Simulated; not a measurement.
A surface is cut from this relaxed crystal of InGaAs2:

Space group P-4m2 (No. 115). a = 4.144 Å, b = 4.144 Å, c = 5.904 Å, α = 90.00°, β = 90.00°, γ = 90.00°
| atom | site | symmetry | x | y | z |
| --- | --- | --- | --- | --- | --- |
| In | 1d | -4m2 | 0.0000 | 0.0000 | 0.5000 |
| Ga | 1b | -4m2 | 0.5000 | 0.5000 | 0.0000 |
| As | 2g | 2mm. | 0.5000 | 0.0000 | 0.7697 |

Miller indices refer to the conventional cell of P-4m2 (No. 115), a = 4.144 Å, b = 4.144 Å, c = 5.904 Å, α = 90.00°, β = 90.00°, γ = 90.00°.

Consider the (100) slab of 7 planes, 12.4 Å thick with 15 Å of vacuum as cut; outer planes GaAs (top) and GaAs (bottom), all atoms relaxed.

Computed with DFT PBEsol, scalar-relativistic, plane waves, PAW. Plane waves to 420 eV, a k mesh through Γ of 8×6×1 on the computed 14-atom cell and Gaussian smearing (0.10 eV); no spin polarisation. The cell repeats along c with a dipole correction in the vacuum.

The slab isn't stoichiometric (In3Ga4As7), so its surface energy depends on the chemical potentials and isn't given. The work function read from the bulk's Fermi level differs by 0.22 eV, so the slab's middle doesn't match the bulk reference (too thin, or relaxed to another structure or magnetic state).

(1) The top two planes lie 2.072 Å apart in the bulk. How does relaxation change this?

Gaps are read on the k points sampled, so a band crossing between them can be missed.

Results:

(1) The spacing becomes 1.940 Å (-6.4 %), and the top plane rumples by 0.795 Å.

Run times: 7 of the runs behind this took 4.8 s to 36 min of wall time each (median 48 s), on 1 to 4 threads of Arm Neoverse V1 or Intel Xeon at 2.5 GHz (Skylake/Cascade Lake), where recorded. Of these: PBEsol cell relaxation (4 atoms), 3.7 min on one thread; PBEsol relaxation (14 atoms), 36 min on one thread. This isn't a like-for-like benchmark. Some hosts were shared, so the times are rough. The program was a development build.
